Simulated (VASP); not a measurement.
Wanted: the native input for a VASP 6.6.1 run.

```yaml
Task: single point
Functional: PBE
Potentials_or_basis: VASP PAW PBE potentials, release 64 (Ta_pv, Ru_pv)
Cutoff: 520 eV
k_mesh: 9 × 9 × 8
Occupations: fermi-dirac, width 0.05 eV
Spin: no spin polarisation
Dipole_correction: no
Further_INCAR_settings: ALGO = Normal; EDIFF = 1e-06; NBANDS = 20
```

The structure of TaRu lies in POSCAR:

```
TaRu
1.0
    2.9906763899      0.0000000000      0.0000000000
    0.0000000000      2.9906763899      0.0000000000
    0.0000000000      0.0000000000      3.3198173224
Ta Ru
1 1
Direct
    0.5000000000      0.5000000000      0.5000000000
    0.0000000000      0.0000000000      0.0000000000
```

The cell isn't the ideal one: volume scaled by 0.94.

These files were run (other wordings do the same):

INCAR

```
SYSTEM = TaRu
  PREC = Accurate
  ENCUT = 520
  EDIFF = 1E-6
  ISMEAR = -1
  SIGMA = 0.05
  LREAL = .FALSE.
  LASPH = .TRUE.
  NELM = 100
  ALGO = Normal
  ISIF = 2
  LWAVE = .FALSE.
  LCHARG = .FALSE.
  GGA = PE
  NBANDS = 20
```

KPOINTS

```
Automatic mesh
0
G
  9 9 8
  0 0 0
```

Potentials or basis: VASP PAW PBE potentials, release 64 (Ta_pv, Ru_pv).

The run is started by

```bash
$ cat potpaw_PBE.64/Ta_pv/POTCAR potpaw_PBE.64/Ru_pv/POTCAR > POTCAR
$ mpirun -np 1 vasp_std > vasp.out
```

Results of the run:

```json
{"Pressure": "22.3 GPa", "Band gap on the k mesh": "none (metal or under the smearing width)"}
```

Caveat: so large a pressure means that the cell lies far from this level's equilibrium, or that cutoff or potentials fall short.

Run time: 51 s on 1 thread of AMD EPYC 7R43 64-Core Processor (Zen 3) (shared host), peak memory 0.14 GiB.
